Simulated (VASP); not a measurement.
# ZnAu (Pm-3m) in VASP: settings compared, part 2 of 2

VASP 6.6.1. Earlier steps stand in the parts before.

### Step 4. Single point, PBE

INCAR

```
SYSTEM = ZnAu
PREC     = Accurate       ! precision mode
ENCUT    = 900            ! plane-wave cutoff, eV
EDIFF    = 1E-8           ! SCF threshold, eV
ISMEAR   = 0              ! smearing method
SIGMA    = 0.05           ! smearing width, eV
LREAL    = .FALSE.        ! projectors in reciprocal space
LASPH    = .TRUE.         ! aspherical terms in the spheres
NELM     = 100            ! most SCF steps
ALGO     = Normal         ! electronic algorithm
ISIF     = 2              ! what is computed and relaxed
LWAVE    = .FALSE.        ! write WAVECAR
LCHARG   = .FALSE.        ! write CHGCAR
GGA      = PE             ! functional
NBANDS   = 18             ! bands
ADDGRID  = .FALSE.
```

KPOINTS

```
regular mesh
0
G
  18 18 18
  0 0 0
```

POSCAR

```
ZnAu
1.0
    3.1470000000      0.0000000000      0.0000000000
    0.0000000000      3.1470000000      0.0000000000
    0.0000000000      0.0000000000      3.1470000000
Au Zn
1 1
Direct
    0.0000000000      0.0000000000      0.0000000000
    0.5000000000      0.5000000000      0.5000000000
```

Potentials or basis: VASP PAW PBE potentials, release 64 (Au, Zn).

Started as:

```bash
$ cat potpaw_PBE.64/Au/POTCAR potpaw_PBE.64/Zn/POTCAR > POTCAR
$ mpirun -np 1 vasp_std > vasp.out
```

OUTCAR:

```text
SYSTEM = ZnAu
   PREC = Accurate
   ENCUT = 900
   EDIFF = 1E-8
   ISMEAR = 0
   LREAL = .FALSE.
   LASPH = .TRUE.
   NELM = 100
   ISIF = 2
   GGA = PE

 ion  position               nearest neighbor table
   1  0.000  0.000  0.000-   2 2.73   2 2.73   2 2.73   2 2.73   2 2.73   2 2.73   2 2.73   2 2.73

   2  0.500  0.500  0.500-   1 2.73   1 2.73   1 2.73   1 2.73   1 2.73   1 2.73   1 2.73   1 2.73

  LATTYP: Found a simple cubic cell.
 ALAT       =     3.1470000000

  Lattice vectors:

 A1 = (   3.1470000000,   0.0000000000,   0.0000000000)
 A2 = (   0.0000000000,   3.1470000000,   0.0000000000)
 A3 = (   0.0000000000,   0.0000000000,   3.1470000000)

Analysis of symmetry for initial positions (statically):
=====================================================================
 Subroutine PRICEL returns:
 Original cell was already a primitive cell.

 Routine SETGRP: Setting up the symmetry group for a
 simple cubic supercell.

 Subroutine GETGRP returns: Found 48 space group operations
 (whereof 48 operations were pure point group operations)
 out of a pool of 48 trial point group operations.

The static configuration has the point symmetry O_h .

Analysis of symmetry for dynamics (positions and initial velocities):
=====================================================================
 Subroutine PRICEL returns:
 Original cell was already a primitive cell.

 Routine SETGRP: Setting up the symmetry group for a
 simple cubic supercell.

 Subroutine GETGRP returns: Found 48 space group operations
 (whereof 48 operations were pure point group operations)
 out of a pool of 48 trial point group operations.

The dynamic configuration has the point symmetry O_h .

 Subroutine INISYM returns: Found 48 space group operations
 (whereof 48 operations are pure point group operations),
 and found     1 'primitive' translations

----------------------------------------------------------------------------------------
[... 107 lines left out ...]
   EFERMI =   0.00;   METHOD = LEGACY
   ISMEAR =     0;   SIGMA  =   0.05  broadening in eV -4-tet -1-fermi 0-gaus
   EFERMI_NEDOS =   21; number of points for ismear=-14 and -15
   IALGO  =     38    algorithm
   IMIX   =      4    mixing-type and parameters
     AMIX     =   0.40;   BMIX     =  1.00
     AMIX_MAG =   1.60;   BMIX_MAG =  1.00
  volume/ion in A,a.u.               =      15.58       105.16
  Fermi-wavevector in a.u.,A,eV,Ry     =   1.479406  2.795672 29.778283  2.188642
  Thomas-Fermi vector in A             =   2.593568
   LORBIT       =      0    0 simple, 1 ext, 2 COOP (PROOUT), +10 PAW based schemes
   GGA     = PE    functional components
   LHFCALC =     F    Hartree Fock is set to
   AEXX    =    0.0000 exact exchange contribution
   IVDW    =     0    specifies the selected vdW correction
   LEPSILON=     F    determine dielectric tensor
   LRPA    =     F    only Hartree local field effects (RPA)
 non-spin polarized calculation
 Gauss-broadening in eV      SIGMA  =   0.05
  energy-cutoff  :      900.00
  volume of cell :       31.17
 maximum number of plane-waves:      1936
 NGX is ok and might be reduce to    32
   NGX = 15   NGY = 15   NGZ = 15

 number of electron      23.0000007 magnetization

 Free energy of the ion-electron system (eV)
  ---------------------------------------------------
  ext. energy  EPLUGINS =         0.00000000
  ---------------------------------------------------
  free energy    TOTEN  =        -4.73212068 eV

  energy without entropy =       -4.73173130  energy(sigma->0) =       -4.73192599

 E-fermi :   7.1431     XC(G=0): -12.3780

 val. band max:        7.1121452070   @ k =   0.5000   0.3889   0.3333
 cond. band min:       7.1432879012   @ k =   0.2778   0.0556   0.0000
 fundamental gap:      0.0311426941
 Fermi energy:         7.1431056334

 k-point     1 :       0.0000    0.0000    0.0000
  band No.  band energies     occupation
      1      -3.5228      2.00000
      2      -1.0338      2.00000
      3      -1.0338      2.00000
      4      -0.3431      2.00000
      5      -0.3431      2.00000
      6      -0.3431      2.00000
[... 481 lines left out ...]
      5      -0.2944      2.00000
      6      -0.2414      2.00000
[... 10 lines left out ...]
     17      20.1940      0.00000
     18      21.8132      0.00000

 [... further k-points ...]
[... 5 lines left out ...]
  --------------------------------------------------------------------------------------
  -------------------------------------------------------------------------------------
  Total        0.9837962      0.9837962      0.9837962      0.0000000      0.0000000      0.0000000
  in kB       50.5737876     50.5737876     50.5737876      0.0000000      0.0000000      0.0000000
  external PRESSURE =      50.5737876 kB  Pullay stress =       0.0000000 kB

 VOLUME and BASIS-vectors are now :
 -----------------------------------------------------------------------------
  energy-cutoff  :      900.00
  volume of cell :       31.17
      direct lattice vectors                 reciprocal lattice vectors
     3.147000000  0.000000000  0.000000000     0.317762949  0.000000000  0.000000000
     0.000000000  3.147000000  0.000000000     0.000000000  0.317762949  0.000000000
     0.000000000  0.000000000  3.147000000     0.000000000  0.000000000  0.317762949

 POSITION                                       TOTAL-FORCE (eV/Angst)
 -----------------------------------------------------------------------------------
      0.00000      0.00000      0.00000         0.000000      0.000000      0.000000
      1.57350      1.57350      1.57350         0.000000      0.000000      0.000000
 -----------------------------------------------------------------------------------
    total drift:                                0.000000      0.000000     -0.000000

  FREE ENERGIE OF THE ION-ELECTRON SYSTEM (eV)
  ---------------------------------------------------
  free  energy   TOTEN  =        -4.7321206802 eV

  energy  without entropy=       -4.7317312989  energy(sigma->0) =       -4.73192599
```

OSZICAR:

```text
N       E                     dE             d eps       ncg     rms          rms(c)
DAV:   1     0.174762094490E+03    0.17476E+03   -0.16012E+04  8024   0.244E+03
DAV:   2     0.338353164076E+01   -0.17138E+03   -0.16327E+03  8058   0.423E+02
DAV:   3    -0.509493170185E+01   -0.84785E+01   -0.83843E+01  8612   0.891E+01
DAV:   4    -0.518601423553E+01   -0.91083E-01   -0.91005E-01  8714   0.804E+00
DAV:   5    -0.518683861664E+01   -0.82438E-03   -0.82436E-03  8448   0.827E-01    0.854E+00
DAV:   6    -0.476584790379E+01    0.42099E+00   -0.11949E+00  8456   0.121E+01    0.540E+00
DAV:   7    -0.474008831251E+01    0.25760E-01   -0.31560E-02 10582   0.362E+00    0.285E+00
DAV:   8    -0.473210851472E+01    0.79798E-02   -0.93777E-03  8182   0.100E+00    0.152E-01
DAV:   9    -0.473210838498E+01    0.12974E-06   -0.27816E-04  9590   0.290E-01    0.743E-02
DAV:  10    -0.473211978046E+01   -0.11395E-04   -0.41861E-05  8452   0.663E-02    0.185E-02
DAV:  11    -0.473212087076E+01   -0.10903E-05   -0.24158E-06  8426   0.211E-02    0.487E-03
DAV:  12    -0.473212061879E+01    0.25197E-06   -0.12521E-07 10018   0.980E-03    0.146E-03
DAV:  13    -0.473212067462E+01   -0.55825E-07   -0.16046E-08  5204   0.411E-03    0.941E-05
DAV:  14    -0.473212068015E+01   -0.55388E-08   -0.27486E-09  4256   0.522E-04
   1 F= -.47321207E+01 E0= -.47319260E+01  d E =-.389381E-03
```

stdout:

```text
POSCAR found type information on POSCAR AuZn
 POSCAR found :  2 types and       2 ions
 scaLAPACK will be used
 LDA part: xc-table for (Slater+PW92), standard interpolation
 POSCAR, INCAR and KPOINTS ok, starting setup
 FFT: planning ... GRIDC
 FFT: planning ... GRID_SOFT
 FFT: planning ... GRID
 WAVECAR not read
 entering main loop
```

Run time: 4.9 min. Hardware: 1 thread of AMD EPYC, shared host; peak memory 0.38 GiB.

Results:

```
Free energy            : -4.7321 eV
Pressure               : 5.1 GPa
Band gap on the k mesh : none (metal or under the smearing width)
```

Levels at points of the mesh, in eV from the Fermi level:
| k point | band 9 | band 10 | band 11 | band 12 | band 13 | band 14 | band 15 | band 16 |
| --- | --- | --- | --- | --- | --- | --- | --- | --- |
| (0.00, 0.00, 0.00) | -3.79 | -3.79 | -3.79 | 4.95 | 4.95 | 4.95 | 8.81 | 12.08 |
| (0.50, 0.00, 0.00) | -4.97 | -4.97 | -3.95 | -2.43 | 10.38 | 11.10 | 11.10 | 11.16 |
| (0.50, 0.50, 0.00) | -4.14 | -3.21 | -2.02 | -2.02 | 0.79 | 2.45 | 10.36 | 12.64 |
| (0.50, 0.50, 0.50) | -3.16 | -3.16 | 1.36 | 3.55 | 3.71 | 3.71 | 3.71 | 5.85 |

Spin-orbit coupling is left out, which matters for the levels of Au.

### Step 5. Single point, PBE

Changes to INCAR since step 4:

```diff
@@ -2,6 +2,6 @@
 PREC     = Accurate       ! precision mode
-ENCUT    = 900            ! plane-wave cutoff, eV
-EDIFF    = 1E-8           ! SCF threshold, eV
+ENCUT    = 200            ! plane-wave cutoff, eV
+EDIFF    = 1E-6           ! SCF threshold, eV
 ISMEAR   = 0              ! smearing method
-SIGMA    = 0.05           ! smearing width, eV
+SIGMA    = 0.2            ! smearing width, eV
 LREAL    = .FALSE.        ! projectors in reciprocal space
```

KPOINTS

```
regular mesh
0
G
  3 3 3
  0 0 0
```

POSCAR is that of step 4.

Started as:

```bash
$ cat potpaw_PBE.64/Au/POTCAR potpaw_PBE.64/Zn/POTCAR > POTCAR
$ mpirun -np 1 vasp_std > vasp.out
```

It took 6.5 s on 1 thread of AMD EPYC, shared host; peak memory 0.08 GiB.

The run converged, but a check on its numbers failed (symmetry, net force, bounds or a known fault of this set-up), so they aren't taken as properties of the crystal.

Caveat: the k mesh is coarse (spacing up to 0.67 Å⁻¹), so the values aren't converged; the cutoff lies under the usual one of these potentials, so the numbers hold a large basis-set error; the pressure on the cell as given is tens of GPa.

### Step 6. For comparison

An earlier run on the cell as given: functional PBE; potentials or basis VASP PAW PBE potentials, release 64 (Au, Zn); cutoff 520 eV; k mesh 8 × 8 × 8; occupations fermi-dirac, width 0.05 eV; no spin polarisation.

- Pressure: 5.2 GPa
- Band gap on the k mesh: none (metal or under the smearing width)

### Step 7. Overview

```csv
task,level,U,cell,k mesh,cutoff (eV),smearing,optimiser,LDAUTYPE,hund's J,atoms held fixed (from 0),gap on the mesh (eV),pressure (GPa)
relaxation of cell and atoms,optB88-vdW,-,relaxed,8 × 8 × 8,600,methfessel-paxton 0.2 eV,vasp,-,-,-,none,0.0
relaxation of the atoms,PBE+TS+U,"Au d U = 6.2 eV, J = 0.5 eV",atoms relaxed from: cell strained at random at fixed volume,8 × 8 × 8,520,methfessel-paxton 0.1 eV,-,2,0.5,[0],none,-2.6
single point,PBE,-,as given,18 × 18 × 18,900,gaussian 0.05 eV,-,-,-,-,none,5.1
single point,PBE,-,as given,8 × 8 × 8,520,fermi-dirac 0.05 eV,-,-,-,-,none,5.2
```

Alike in all rows: potentials or basis VASP PAW PBE potentials, release 64 (Au, Zn); no spin polarisation.

Caveats: the PAW data sets were made with another functional, which shifts forces and pressure a little (some runs); the relaxation stopped at its first step, so nothing moved (some runs); atom-pairwise D2, TS and ULG terms overbind metals (some runs); U without spin polarisation on a metal has little footing (some runs); pairwise dispersion overbinds metals, which lowers pressure and volume (some runs); the U is typed as a test and isn't derived for this compound (some runs).

Total energies depend on the potentials used, so only differences within one code and one set of settings carry meaning.
